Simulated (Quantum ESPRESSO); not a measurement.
LiHg under changes of volume

One of the cells (17.757 Å³/atom); the others are scaled copies at fixed shape and fractional positions:

```xyz
2
Lattice="3.2870 0.0000 0.0000 0.0000 3.2870 0.0000 0.0000 0.0000 3.2870" Properties=species:S:1:pos:R:3 pbc="T T T"
Hg    1.6435    1.6435    1.6435
Li    0.0000    0.0000    0.0000
```

| Property | Result |
| --- | --- |
| Program | Quantum ESPRESSO 7.5 |
| Functional | PBEsol |
| Potentials or basis | PseudoDojo 0.4.1 SR PBEsol standard |
| Cutoff | 1007 eV |
| Density cutoff | 4027 eV |
| k mesh | 8 × 8 × 8 |
| Occupations | fermi-dirac, width 0.05 eV |
| Spin | no spin polarisation |

| volume (Å³/atom) | energy over the lowest point (meV/atom) | pressure (GPa) |
| --- | --- | --- |
| 16.692 | 3.31 | 1.6 |
| 17.047 | 0.70 | 0.7 |
| 17.402 | 0.00 | 0.0 |
| 17.757 | 0.71 | -0.7 |
| 18.112 | 2.70 | -1.3 |
| 18.467 | 6.06 | -1.9 |
| 18.822 | ? | ? |

**Question.** What does the run at 18.822 Å³/atom give?

**Answer.** Energy over the lowest point 10.70 meV/atom; pressure -2.4 GPa.

Worked out: A Birch-Murnaghan fit of order 3 (a polynomial in V^(-2/3)) to the other rows has its minimum at 17.40 Å³/atom with B0 = V·E''(V) = 34 GPa and B' = 5.0. It gives 10.38 meV/atom at 18.822 Å³/atom, against the run's 10.70, and -dE/dV = -2.2 GPa, against -2.4.

Energies are extrapolated to zero smearing.

Run times: 7 timed runs behind this (PBEsol single point; inputs of 2 atoms) took 19 to 22 s of wall time each (median 20 s), on one thread of Arm Neoverse V1. Launch command: `OMP_NUM_THREADS=1 pw.x -in pw.in > pw.out`. The hosts were shared, so the times are rough.
